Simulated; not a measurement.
Will it converge? MgO

MgO is taken as an experimental structure (space group Fm-3m), 2 atoms in the cell. Source: COD entry 9006763, which need not be the ambient phase.

```xyz
2
Lattice="0.0000 2.1595 2.1595 2.1595 0.0000 2.1595 2.1595 2.1595 0.0000" Properties=species:S:1:pos:R:3 pbc="T T T"
Mg    0.0000    0.0000    0.0000
O     2.1595    2.1595    2.1595
```

Numbers behind element symbols give the atom's place in this list.

These are results of a development build ahead of 0.2.0, DFT, PBE, PAW, plane waves, scalar-relativistic, not measurements.

```
Plane-wave cutoff : 420 eV
k-point mesh      : 9×9×9 (Γ-centred)
Occupations       : Fermi–Dirac smearing, 0.05 eV
Spin              : off
```

The starting density is a sum of atomic densities corrected by a trained network, so it is already close to self-consistency.

Gaps of semilocal functionals run low against measured ones.

Default run: converged in 6 iterations, with a gap of 4.05 eV on the k-mesh. The search for lower states is off, and runs that name a mixer don't switch to direct minimisation.

(1) Outcome with negative smearing width?

(2) What happens with Anderson, β 0.2, history 4, no preconditioner (limit 60 iterations)?

(3) What happens with linear mixing, β 0.4, Kerker (limit 60 iterations)?

(4) Outcome with Broyden, β 0.5, history 3, no preconditioner (limit 60 iterations)?

(5) Rank these settings by the iterations they needed, fewest first.
A. 2 bands beyond the filled ones
B. linear mixing, β 0.4, Kerker
C. Anderson, β 0.2, history 4, no preconditioner

Answers

(1) Input refused. invalid value for `scf.occupations.width`: must be finite and ≥ 0; got -0.1 eV

(2) Converged in 5 iterations: the same free energy.

(3) Converged in 7 iterations: the same free energy.

(4) Converged in 5 iterations: the same free energy.

(5) C (5), A (6), B (7).

Time and hardware: 5 of the runs behind this (inputs of 2 atoms) took 0.49 to 0.64 s of wall time each (median 0.49 s), on 2 threads of Arm Neoverse V1. Launch command: `dft run input.yaml --threads 2 --pin off --max-ram 5120MiB --backend cpu --events-out ev --progress --plain --runs-dir out`. The hosts were shared with other jobs, which can slow a run.
